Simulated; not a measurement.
A plane-wave DFT run (scalar-relativistic PAW potentials unless the input names others): input and command.

```yaml
crystal:
  lattice:
    - [4.9367534924, 0.0, 0.0]
    - [0.0, 4.9367534924, 0.0]
    - [0.0, 0.0, 4.9367534924]
  atoms:
    - { symbol: Ca, position: [0.0, 0.0, 0.0] }
    - { symbol: Tl, position: [0.0, 0.5, 0.5] }
    - { symbol: Tl, position: [0.5, 0.0, 0.5] }
    - { symbol: Tl, position: [0.5, 0.5, 0.0] }
basis:
  ecutwfc: 420
kpoints:
  mp_grid: { grid: [10, 10, 10] }
hamiltonian:
  xc: pbe
scf:
  occupations: { method: fermi_dirac, width: 0.3 }
  n_extra_bands: 0
  max_iter: 50
output:
  forces: true
  eigenvalues: true
  stress: true
```

```bash
dft run input.yaml --threads 1 --pin off --max-ram 2560MiB --backend cpu --events-out ev --progress --plain --runs-dir out
```

**Question.** What is wrong with this input?

**Answer.** The program refuses it, because of too few bands (scf.n_extra_bands: not typed → 0). Also changed, but not at fault: scf.occupations: {"method": "gaussian", "width": 0.1} → {"method": "fermi_dirac", "width": 0.3}. With the sound run's settings it is accepted.

Abridged log:
```
Error: inconsistent input (scf.n_extra_bands, scf.occupations.method): n_bands = 25 leaves no empty band above the 25 bands per channel that the deck's 49 electrons occupy, and the occupations search for the Fermi level (a smearing at a finite width, or tetrahedra): a level found among occupied bands alone can fill a metal as an insulator; raise scf.n_extra_bands until at least 26 bands are solved (omitted, it auto-derives to 33) (see scf.n_extra_bands in the input reference)
```